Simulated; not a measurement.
## Relaxing Ga15BiN16

Computed with DFT PBE, scalar-relativistic, plane waves, PAW. (420 eV cutoff, 2×2×2 k-mesh, shifted by half a step, Gaussian smearing of 0.01 eV, no spin polarisation)

What was changed: Bi on a Ga site (Wyckoff letter a), charge +2, atoms relaxed at the host's cell.

Spin–orbit coupling is left out, which can shift energies with elements as heavy as these.

In a supercell of 32 atoms the defect feels its periodic images.

Spin polarisation was left out.

Command:

```bash
dft run input.yaml --threads 4 --pin off --max-ram 10240MiB --backend cpu --events-out ev --progress --plain --runs-dir out
```

Input:

```yaml
crystal:
  lattice:
    - [-4.5484769843, -4.5484769843, 4.5484769843]
    - [4.5484769843, 4.5484769843, 4.5484769843]
    - [-4.5484769843, 4.5484769843, -4.5484769843]
  atoms:
    - { symbol: Bi, position: [0.7493800348, 0.4995644964, 0.7493599296] }
    - { symbol: Ga, position: [0.0064887993, 0.5000771075, 0.4956010655] }
    - { symbol: Ga, position: [0.7499121001, 0.7566528732, 0.495604816] }
    - { symbol: Ga, position: [0.2499149652, 0.5000711261, 0.2494925744] }
    - { symbol: Ga, position: [0.0037972979, 0.753960923, 0.2599550004] }
    - { symbol: Ga, position: [0.7499148313, 7.99447e-05, 0.2494978864] }
    - { symbol: Ga, position: [0.496027813, 0.5000768517, 0.0060701975] }
    - { symbol: Ga, position: [0.260376409, 0.7539658681, 0.0033897428] }
    - { symbol: Ga, position: [0.0038035535, 0.0105370814, 0.0033902354] }
    - { symbol: Ga, position: [0.7499112684, 0.2461851933, 0.0060694572] }
    - { symbol: Ga, position: [0.4960265218, 0.7566487641, 0.749499968] }
    - { symbol: Ga, position: [0.2499103516, 6.93405e-05, 0.7494914949] }
    - { symbol: Ga, position: [0.0064869863, 0.2461827162, 0.7495000618] }
    - { symbol: Ga, position: [0.4933358236, -0.010392988, 0.4929235472] }
    - { symbol: Ga, position: [0.2394516138, 0.243503794, 0.4929292577] }
    - { symbol: Ga, position: [0.4933374629, 0.2434997091, 0.2390267608] }
    - { symbol: "N", position: [0.0240892303, 0.779084633, 0.0264198437] }
    - { symbol: "N", position: [0.2470774172, 0.7512886635, 0.7494977536] }
    - { symbol: "N", position: [0.0011311545, -0.0027626673, 0.7494975659] }
    - { symbol: "N", position: [0.4986948294, 0.7460198585, 0.4982798818] }
    - { symbol: "N", position: [0.2527444536, 0.0029072454, 0.5035451356] }
    - { symbol: "N", position: [-0.0041372588, 0.2488617178, 0.4982847527] }
    - { symbol: "N", position: [0.7499115369, 0.751297889, 0.2466596031] }
    - { symbol: "N", position: [0.5039646357, 0.0029136797, 0.2523370225] }
    - { symbol: "N", position: [0.2527470172, 0.254126057, 0.2523316743] }
    - { symbol: "N", position: [0.0011368219, 0.5000774235, 0.2466590516] }
    - { symbol: "N", position: [0.7499117754, -0.0027560096, 0.0007180951] }
    - { symbol: "N", position: [0.4986894655, 0.2488527987, -0.0045646727] }
    - { symbol: "N", position: [0.2470825039, 0.5000779232, 0.0007128756] }
    - { symbol: "N", position: [0.7541571823, 0.2247503559, 0.7550061083] }
    - { symbol: "N", position: [0.4725122602, 0.4992104061, 0.7468330082] }
    - { symbol: "N", position: [0.7487918559, 0.4982962761, 0.4660840952] }
  host:
    lattice:
      - [0.0, 2.2742384922, 2.2742384922]
      - [2.2742384922, 0.0, 2.2742384922]
      - [2.2742384922, 2.2742384922, 0.0]
    atoms:
      - { symbol: Ga, position: [0.0, 0.0, 0.0] }
      - { symbol: "N", position: [0.75, 0.75, 0.75] }
total_charge: 2
basis:
  ecutwfc: 420
  xc_grid: 2
kpoints:
  mp_grid: { grid: [2, 2, 2], shift: [0.5, 0.5, 0.5] }
hamiltonian:
  xc: pbe
scf:
  occupations: { method: gaussian, width: 0.01 }
output:
  forces: true
  stress: false
  eigenvalues: true
  charged_corrections:
    defect_position: [0.75, 0.5, 0.75]
    epsilon: [[10.9988, 0.0, 0.0], [0.0, 10.9988, 0.0], [0.0, 0.0, 10.9988]]
  write_density: true
  write_potential: true
  elf: true
  volumetric_format: npy
relax:
  adjacent_minimum: "off"
  f_tol: 0.025
  max_steps: 45
```

F is the free energy.

Steps:

```csv
step,F − F(1) (eV),largest force component (eV/Å)
1,0.0000,1.179
2,-0.2212,0.386
3,-0.2559,0.018
4,-0.2559,0.018
```

Relaxed structure:

```
CELL_PARAMETERS angstrom
-4.54848 -4.54848 4.54848
4.54848 4.54848 4.54848
-4.54848 4.54848 -4.54848
ATOMIC_POSITIONS crystal
Bi 0.74989 0.50009 0.74934
Ga 0.00895 0.50009 0.49694
Ga 0.74990 0.75919 0.49698
Ga 0.24987 0.50005 0.24937
Ga 0.00230 0.75250 0.26084
Ga 0.74992 0.00013 0.24939
Ga 0.49748 0.50009 0.00848
Ga 0.26143 0.75250 0.00179
Ga 0.00234 0.01152 0.00183
Ga 0.74989 0.24765 0.00836
Ga 0.49749 0.75916 0.74939
Ga 0.24988 0.00009 0.74938
Ga 0.00892 0.24766 0.74938
Ga 0.49074 0.98854 0.49024
Ga 0.23844 0.24107 0.49036
Ga 0.49087 0.24107 0.23793
N 0.01941 0.76963 0.01889
N 0.24810 0.75067 0.74938
N 0.00047 0.99830 0.74938
N 0.49932 0.74774 0.49881
N 0.25167 0.00187 0.50174
N 0.99752 0.24951 0.49881
N 0.74989 0.75068 0.24760
N 0.50226 0.00189 0.25119
N 0.25167 0.25246 0.25116
N 0.00049 0.50011 0.24761
N 0.74988 0.99833 0.99997
N 0.49931 0.24951 0.99701
N 0.24813 0.50011 0.99997
N 0.74991 0.23058 0.74940
N 0.48036 0.50008 0.74936
N 0.74989 0.50008 0.47982
```

The run converged. Time: 56 s on 4 threads of Arm Neoverse V2, on a shared host, peak memory 1.5 GiB.